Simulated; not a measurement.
# Ni3Sn: magnetic order and moments

Aim, for Ni3Sn: find which magnetic order is lowest.

Computed with an electronic-structure code (DFT PBE, scalar-relativistic, plane waves, PAW, unless a step's input says otherwise).

1 further run of the same task is left out (set aside as unsound or not needed).

### 1 The structure to begin with

The structure is cubic, space group Fm-3m (No. 225). Conventional cell: a = 5.980 Å, b = 5.980 Å, c = 5.980 Å, α = 90.00°, β = 90.00°, γ = 90.00°. Ni (site symmetry m-3m) is surrounded by 8 Ni at 2.59 Å. Ni (site symmetry -43m) is surrounded by 4 Ni at 2.59 Å and 4 Sn at 2.59 Å. Sn (site symmetry m-3m) is surrounded by 8 Ni at 2.59 Å.

As a file:

```xyz
4
Lattice="0.0000 2.9900 2.9900 2.9900 0.0000 2.9900 2.9900 2.9900 0.0000" Properties=species:S:1:pos:R:3 pbc="T T T"
Ni    2.9900    2.9900    2.9900
Ni    1.4950    1.4950    1.4950
Ni    4.4850    4.4850    4.4850
Sn    0.0000    0.0000    0.0000
```

The structure comes from the Crystallography Open Database; it is used as listed.

### 2 The base input

input.yaml reads:

```yaml
crystal:
  lattice:
    - [0.0, 2.99, 2.99]
    - [2.99, 0.0, 2.99]
    - [2.99, 2.99, 0.0]
  atoms:
    - { symbol: Ni, position: [0.5, 0.5, 0.5] }
    - { symbol: Ni, position: [0.25, 0.25, 0.25] }
    - { symbol: Ni, position: [0.75, 0.75, 0.75] }
    - { symbol: Sn, position: [0.0, 0.0, 0.0] }
basis:
  ecutwfc: 420
kpoints:
  mp_grid: { grid: [12, 12, 12] }
hamiltonian:
  xc: pbe
scf:
  occupations: { method: gaussian, width: 0.1 }
output:
  forces: true
  stress: true
  eigenvalues: true
  populations: true
  write_density: true
  write_potential: true
  elf: true
  volumetric_format: npy
```

It was run beforehand and gave: -5885.9633 eV/atom at zero smearing, pressure -3.26 GPa, largest force 0.000 eV/Å, no gap on the mesh, in 7 SCF cycles and 8.2 s.

### 3 Start: large parallel starting moments

input.yaml reads:

```yaml
crystal:
  lattice:
    - [0.0, 2.99, 2.99]
    - [2.99, 0.0, 2.99]
    - [2.99, 2.99, 0.0]
  atoms:
    - { symbol: Ni, position: [0.5, 0.5, 0.5], spin: 3.5 }
    - { symbol: Ni, position: [0.25, 0.25, 0.25], spin: 3.5 }
    - { symbol: Ni, position: [0.75, 0.75, 0.75], spin: 3.5 }
    - { symbol: Sn, position: [0.0, 0.0, 0.0] }
basis:
  ecutwfc: 420
kpoints:
  mp_grid: { grid: [12, 12, 12] }
hamiltonian:
  xc: pbe
scf:
  occupations: { method: gaussian, width: 0.1 }
  lower_state_search: "off"
output:
  forces: true
  stress: true
  eigenvalues: true
  populations: true
magnetization:
  spin_polarized: true
```

Launch:

```bash
> dft run input.yaml --threads 1 --pin off --max-ram 2560MiB --backend cpu --events-out ev --progress --plain --runs-dir out
```

Log (excerpt; [...] marks lines left out):

```text
Warning: RAYON_NUM_THREADS=1 ignored (pool sized by the plan → 1); use --threads N
[...]
Pseudopotentials: kind: paw
Pseudopotential: Ni, paw, valence charge 18, recommended cutoff 420 eV (normal), Ni.paw
Pseudopotential: Sn, paw, valence charge 14, recommended cutoff 420 eV (normal), Sn.paw
Functional definition: PBE
[...]
Crystal: 4 atoms, lattice volume = 53.462 Å³
Basis set: ecut = 420 eV, 1037 PW (Γ), exchange–correlation on 60×60×60 points (8 copies of the dense FFT grid, shifted against one another)
Bands: 48, of which v1, the nominal top of the filled ones, is band 34 counted from 1 (33 counted from 0)
Symmetry: 48 space group operations
Space group: Fm-3m (ITA 225), of the structure as read, at distance tolerance 3.8e-5 Å
Magnetic group: BNS 225.116 (UNI 1618), of the structure as read, at distance tolerance 3.8e-5 Å
k-points: 72 of 1728
[...]
Starting moments: Σ|m| = 10.5 μB on 3 of 4 sites
[...]
SCF iter   1: F=—  HF=-23539.351923 eV  |F-HF|=—  |Δ(HF+E_count)|=         —  Δρ=3.12e-1 (↑2.16e-1 ↓3.12e-1)  dr2=4.64e0  dr2_m=3.40e1  M=2.435 μB ∫|m|=2.899 μB  β_m=0.30  ethr=3.10e-3  ⟨swp⟩=8.8  Hψ=27532  notcnv=0  defer=41
[...]
spin=Collinear: Kerker preconditioning applied to the charge; magnetization (m = ρ↑ − ρ↓) channel mixes plain (no charge-response kernel on spin).
[...]
spin-set hold released at iteration 11 (site moments contracting): the magnetisation degrees of freedom join the quasi-Newton model from the next iteration; the mixer history was flushed
[...]
SCF iter  24: F=-23543.859758 eV  HF=-23543.859758 eV  |F-HF|=4.42e-9  |Δ(HF+E_count)|=   1.01e-9  Δρ=1.66e-6 (↑1.63e-6 ↓1.66e-6)  dr2=4.71e-9  dr2_m=8.93e-13  M=-0.000 μB ∫|m|=0.000 μB  ethr=2.32e-11  ⟨swp⟩=2.0  Hψ=15826  notcnv=0
WARN: the starting moments were not kept: the SCF closed with an absolute magnetisation of 1.7e-6 μB, where they sum to 10.5 μB in size (3 sites). That is at most 0.1 of that sum. Measured as dr2_m measures the in/out step, that magnetisation stands 8.4e-13 eV from none, at or under the [...]
SCF converged after 24 iterations
Magnetization: -0.0000 μB (34.0000 up, 34.0000 down)
Absolute magnetization: 0.0000 μB (∫|ρ↑−ρ↓|, with the PAW one-centre terms)
Spin contamination: 0.0000 ħ² per cell (⟨S²⟩ above its minimum at these occupations)
Per-site moments (μB) at R_I (Å): [(-4.115519273242291e-7, 1.068134082392632), (1.9044429566908521e-7, 1.068134082392632), (1.904442957996004e-7, 1.068134082392632), (-1.880507797223624e-7, 1.068134082392632)]
Free energy (F): -23543.859758 eV
[...]
E sigma→0 (E₀):  -23543.853255 eV
Entropy (-TS):   -0.013006 eV (-3.251 meV/atom)
Fermi energy:    16.785276 eV
[...]
--- Forces (eV/Å), atoms counted from 1 ---
  atom   1  Ni     0.00000000    -0.00000000    -0.00000000
  atom   2  Ni    -0.00000000    -0.00000000     0.00000000
  atom   3  Ni    -0.00000000    -0.00000000     0.00000000
  atom   4  Sn    -0.00000000     0.00000000     0.00000000
[...]
--- Stress (GPa, compression-positive) ---
       -3.257396       0.000000      -0.000000
       -0.000000      -3.257396       0.000000
        0.000000      -0.000000      -3.257396
  P = ⅓ Tr σ = -3.2574 GPa (-32.574 kbar)
--- Band table (eV; the first three rows and the last of 144) ---
[...]
--- Löwdin populations: 4 sites ---
  site symbol       q [e]    m [muB]
     0     Ni     17.6699    -0.0000
     1     Ni     17.6218     0.0000
     2     Ni     17.6218     0.0000
     3     Sn     14.5105    -0.0000
  spilling = 0.008470 (of n_electrons = 68.000000)
```

Wall time 35 s (1 thread of Intel Xeon at 2.60GHz (Ice Lake), shared host); peak memory 0.57 GiB.

Result: -5885.9633 eV/atom at zero smearing, pressure -3.26 GPa and no gap on the mesh. The moments have vanished. The log warns that the starting moments were lost.

### 4 Magnetic start: ferrimagnetic in the cell, signs +--

Changes to input.yaml since step 3:

```diff
@@ -6,5 +6,5 @@
   atoms:
-    - { symbol: Ni, position: [0.5, 0.5, 0.5], spin: 3.5 }
-    - { symbol: Ni, position: [0.25, 0.25, 0.25], spin: 3.5 }
-    - { symbol: Ni, position: [0.75, 0.75, 0.75], spin: 3.5 }
+    - { symbol: Ni, position: [0.5, 0.5, 0.5], spin: 2.0 }
+    - { symbol: Ni, position: [0.25, 0.25, 0.25], spin: -2.0 }
+    - { symbol: Ni, position: [0.75, 0.75, 0.75], spin: -2.0 }
     - { symbol: Sn, position: [0.0, 0.0, 0.0] }
```

Launch:

```bash
> dft run input.yaml --threads 1 --pin off --max-ram 2560MiB --backend cpu --events-out ev --progress --plain --runs-dir out
```

Log (excerpt; [...] marks lines left out):

```text
Warning: RAYON_NUM_THREADS=1 ignored (pool sized by the plan → 1); use --threads N
[...]
Pseudopotentials: kind: paw
Pseudopotential: Ni, paw, valence charge 18, recommended cutoff 420 eV (normal), Ni.paw
Pseudopotential: Sn, paw, valence charge 14, recommended cutoff 420 eV (normal), Sn.paw
Functional definition: PBE
[...]
Crystal: 4 atoms, lattice volume = 53.462 Å³
Basis set: ecut = 420 eV, 1037 PW (Γ), exchange–correlation on 60×60×60 points (8 copies of the dense FFT grid, shifted against one another)
Bands: 45, of which v1, the nominal top of the filled ones, is band 34 counted from 1 (33 counted from 0)
Symmetry: 48 space group operations
Space group: Fm-3m (ITA 225), of the structure as read, at distance tolerance 3.8e-5 Å
Magnetic group: BNS 225.116 (UNI 1618), of the structure as read, at distance tolerance 3.8e-5 Å
k-points: 72 of 1728
[...]
Starting moments: Σ|m| = 6 μB on 3 of 4 sites
[...]
WARN: the starting moments were not kept: the SCF closed with an absolute magnetisation of 3.6e-6 μB, where they sum to 6 μB in size (3 sites). That is at most 0.1 of that sum. Measured as dr2_m measures the in/out step, that magnetisation stands 8.3e-12 eV from none, at or under the [...]
Per-site moments (μB) at R_I (Å): [(9.03598580045311e-7, 1.068134082392632), (-1.2262044659755541e-6, 1.068134082392632), (-1.2262044658073245e-6, 1.068134082392632), (6.783516852659428e-8, 1.068134082392632)]
Free energy (F): -23543.859758 eV
[...]
E sigma→0 (E₀):  -23543.853255 eV
Entropy (-TS):   -0.013006 eV (-3.251 meV/atom)
Fermi energy:    16.785278 eV
[...]
--- Forces (eV/Å), atoms counted from 1 ---
  atom   1  Ni     0.00000000    -0.00000000    -0.00000000
  atom   2  Ni     0.00000000     0.00000000     0.00000000
  atom   3  Ni     0.00000000     0.00000000     0.00000000
  atom   4  Sn    -0.00000000     0.00000000     0.00000000
[...]
--- Stress (GPa, compression-positive) ---
       -3.257447       0.000000       0.000000
       -0.000000      -3.257447       0.000000
        0.000000      -0.000000      -3.257447
  P = ⅓ Tr σ = -3.2574 GPa (-32.574 kbar)
--- Band table (eV; the first three rows and the last of 144) ---
[...]
--- Löwdin populations: 4 sites ---
  site symbol       q [e]    m [muB]
     0     Ni     17.6700     0.0000
     1     Ni     17.6218    -0.0000
     2     Ni     17.6218    -0.0000
     3     Sn     14.5105    -0.0000
  spilling = 0.008470 (of n_electrons = 68.000000)
```

Run time: 28 s. Hardware: 1 thread of Intel Xeon at 2.60GHz (Ice Lake), shared host; peak memory 0.59 GiB.

Read-out: -5885.9633 eV/atom at zero smearing, pressure -3.26 GPa and no gap on the mesh. The moments have vanished. The log warns that the starting moments were lost.

### 5 The magnetic starts in order of energy

All runs keep the base geometry. Signs run over the atoms with starting moments. Energies are extrapolated to zero smearing. The moments by site are integrated in spheres around the atoms, sized by the neighbour distance.

```csv
start,ends,energy above the lowest (meV/atom),site moments (μB),gap on the mesh (eV),pressure (GPa),CPU time
no spin,non-magnetic (imposed),0.00,none,metal,-3.3,8.3 s
large parallel starting moments,non-magnetic,0.00,none over 0.05,metal,-3.3,35 s
"ferrimagnetic in the cell, signs +--",non-magnetic,0.00,none over 0.05,metal,-3.3,28 s
```

### 6 Summary of results

| quantity | value |
| --- | --- |
| magnetic state | non-magnetic from all starts in the table |

No start in the table keeps a moment.
